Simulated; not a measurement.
Crystal: NbRh.

```
CELL_PARAMETERS angstrom
4.51000 0.00000 0.00000
0.00000 2.81300 0.00000
0.00000 0.00000 4.80800
ATOMIC_POSITIONS crystal
Rh 0.75000 0.50000 0.32800
Rh 0.25000 0.50000 0.67200
Nb 0.75000 0.00000 0.81800
Nb 0.25000 0.00000 0.18200
```

Program: an electronic-structure code. Alike in all runs: potentials or basis built-in PAW; cell as given; smearing fermi-dirac 0.05 eV. Hardware: 2 threads of Arm Neoverse V2, with other jobs on the host.

Question: Order these runs on this cell by their wall time, lowest first.
A. task single point; level r2SCAN+U; spin off; U Nb d U = 6 eV, Rh d U = 6 eV; k mesh 5 × 7 × 5; cutoff (eV) 500; hubbard projectors ortho-atomic (the default); double counting fll (the default)
B. task single point; level r2SCAN; spin off; k mesh 5 × 7 × 5; cutoff (eV) 500
C. task band structure; level PBEsol; spin SOC, no magnetisation; k mesh 6 × 9 × 6; cutoff (eV) 420; points for each segment of the path 14

Answer: B (5.3 s), A (11 s), C (110 s).

Caveats: U without spin polarisation on a metal has little footing (some runs); the U is typed as a test and isn't derived for this compound (some runs).

Not every run made on this cell is shown here.
